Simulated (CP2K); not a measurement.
Input of a CP2K 2026.2 run:

The input co_bands.inp:

```
&GLOBAL
  PROJECT co_bands
  RUN_TYPE ENERGY_FORCE
  PRINT_LEVEL LOW
&END GLOBAL
&FORCE_EVAL
  METHOD QS
  STRESS_TENSOR ANALYTICAL
  &DFT
    BASIS_SET_FILE_NAME BASIS_MOLOPT_UZH
    POTENTIAL_FILE_NAME GTH_POTENTIALS
    UKS T
    MULTIPLICITY 5
    &MGRID
      CUTOFF 850
      REL_CUTOFF 60
      NGRIDS 4
    &END MGRID
    &QS
      METHOD GPW
      EPS_DEFAULT 1.0E-10
    &END QS
    &KPOINTS
      SCHEME MONKHORST-PACK 12 12 7
      GAMMA_CENTERED T
      SYMMETRY T
      SYMMETRY_BACKEND SPGLIB
    &END KPOINTS
    &SCF
      SCF_GUESS ATOMIC
      EPS_SCF 1.0E-6
      MAX_SCF 150
      ADDED_MOS 16 20
      CHOLESKY OFF
      EPS_EIGVAL 1.0E-7
      &DIAGONALIZATION ON
        ALGORITHM STANDARD
      &END DIAGONALIZATION
      &MIXING ON
        METHOD PULAY_MIXING
        ALPHA 0.4
        BETA 1.5
        NBUFFER 6
      &END MIXING
      &SMEAR ON
        METHOD FERMI_DIRAC
        ELECTRONIC_TEMPERATURE 116.05
      &END SMEAR
    &END SCF
    &XC
      &XC_FUNCTIONAL
        &LDA_X
        &END LDA_X
        &LDA_C_PW
        &END LDA_C_PW
      &END XC_FUNCTIONAL
    &END XC
    &PRINT
      &KPOINTS ON
      &END KPOINTS
      &MULLIKEN ON
      &END MULLIKEN
      &MO ON
        ENERGIES T
        OCCUPATION_NUMBERS T
        &EACH
          QS_SCF 0
        &END EACH
        ADD_LAST NUMERIC
      &END MO
      &BAND_STRUCTURE
        FILE_NAME bands.bs
        ADDED_MOS 2
        &KPOINT_SET
          UNITS B_VECTOR
          NPOINTS 10
          SPECIAL_POINT GAMMA 0.00000000 0.00000000 0.00000000
          SPECIAL_POINT M 0.50000000 0.00000000 0.00000000
          SPECIAL_POINT K 0.33333333 0.33333333 0.00000000
          SPECIAL_POINT GAMMA 0.00000000 0.00000000 0.00000000
          SPECIAL_POINT A 0.00000000 0.00000000 0.50000000
          SPECIAL_POINT L 0.50000000 0.00000000 0.50000000
          SPECIAL_POINT H 0.33333333 0.33333333 0.50000000
          SPECIAL_POINT A 0.00000000 0.00000000 0.50000000
        &END KPOINT_SET
        &KPOINT_SET
          UNITS B_VECTOR
          NPOINTS 10
          SPECIAL_POINT L 0.50000000 0.00000000 0.50000000
          SPECIAL_POINT M 0.50000000 0.00000000 0.00000000
        &END KPOINT_SET
        &KPOINT_SET
          UNITS B_VECTOR
          NPOINTS 10
          SPECIAL_POINT K 0.33333333 0.33333333 0.00000000
          SPECIAL_POINT H 0.33333333 0.33333333 0.50000000
        &END KPOINT_SET
      &END BAND_STRUCTURE
    &END PRINT
  &END DFT
  &SUBSYS
    &CELL
      A 2.4719999032 0.0000000000 0.0000000000
      B -1.2359999516 2.1408147143 0.0000000000
      C 0.0000000000 0.0000000000 4.0211440800
      PERIODIC XYZ
    &END CELL
    &COORD
      SCALED
      Co  0.6666666667 0.3333333333 0.7500000000
      Co  0.3333333333 0.6666666667 0.2500000000
    &END COORD
    &KIND Co
      BASIS_SET TZVP-MOLOPT-PBE-GTH-q17
      POTENTIAL GTH-PADE-q17
      MAGNETIZATION 2.0
    &END KIND
    &PRINT
      &ATOMIC_COORDINATES ON
      &END ATOMIC_COORDINATES
      &CELL ON
      &END CELL
    &END PRINT
  &END SUBSYS
  &PRINT
    &FORCES ON
    &END FORCES
    &STRESS_TENSOR ON
    &END STRESS_TENSOR
  &END PRINT
&END FORCE_EVAL
```

Potentials or basis: GTH_POTENTIALS Co GTH-PADE-q17; TZVP-MOLOPT-PBE-GTH basis.

Run with:

```bash
$ OMP_NUM_THREADS=2 cp2k.psmp -i co_bands.inp -o co_bands.out
```

Question: Estimate the pressure.

Answer: -14.3 GPa.

Stress tensor (GPa, compression positive):
```
-13.27   0.00   0.00
  0.00 -13.27   0.00
  0.00   0.00 -16.22
```

Caveat: the basis of atomic orbitals isn't converged, which shifts pressures, moduli and gaps.

Timing: the LDA band structure behind this (2 atoms in its input) took 2.6 min on 2 threads of Arm Neoverse V2. The host was shared with other jobs, which can slow a run.
